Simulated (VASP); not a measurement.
Wanted: the native input for a VASP 6.6.1 run.

- Task: single point
- Functional: PBE
- Potentials or basis: VASP PAW PBE potentials, release 64 (Dy, N)
- Cutoff: 520 eV
- k mesh: 9 × 9 × 9
- Occupations: fermi-dirac, width 0.05 eV
- Spin: collinear spin, ferromagnetic start
- Starting moments: [6.5, 0.0] μB
- Further INCAR settings: ALGO = Normal; EDIFF = 1e-06

The structure of DyN lies in POSCAR:

```
DyN
1.0
    0.0000000000      2.4525000000      2.4525000000
    2.4525000000      0.0000000000      2.4525000000
    2.4525000000      2.4525000000      0.0000000000
Dy N
1 1
Direct
    0.0000000000      0.0000000000      0.0000000000
    0.5000000000      0.5000000000      0.5000000000
```

These files were run (other wordings do the same):

INCAR

```
SYSTEM = DyN
PREC = Accurate
ENCUT = 520
EDIFF = 1E-6
ISMEAR = -1
SIGMA = 0.05
LREAL = .FALSE.
LASPH = .TRUE.
NELM = 100
ALGO = Normal
ISIF = 2
LWAVE = .FALSE.
LCHARG = .TRUE.
ISPIN = 2
MAGMOM = 6.5 0
LORBIT = 11
LMAXMIX = 6
GGA = PE
LELF = .TRUE.
LVHAR = .TRUE.
```

KPOINTS

```
regular mesh
0
G
  9 9 9
  0 0 0
```

Potentials or basis: VASP PAW PBE potentials, release 64 (Dy, N).

Run with:

```bash
$ cat potpaw_PBE.64/Dy/POTCAR potpaw_PBE.64/N/POTCAR > POTCAR
$ mpirun -np 1 vasp_std > vasp.out
```

Results of the run:

The pressure is -2.1 GPa, the band gap on the k mesh is none (metal or under the smearing width) and the net moment is 4.99 μB per cell. The site moments are Dy +4.85; N +0.05 μB and the valence electrons inside the program's atomic spheres are Dy 17.73; N 3.65.

Caveat: the magnetic or orbital state may not be the lowest; spin-orbit coupling is left out, which moves the levels of the heavy elements; without U or exact exchange the f levels are misplaced, which can close gaps and shift moments and volumes.

It took 96 s on 1 thread of Intel(R) Xeon(R) 6975P-C (Granite Rapids), with other jobs on the host, peak memory 0.22 GiB.
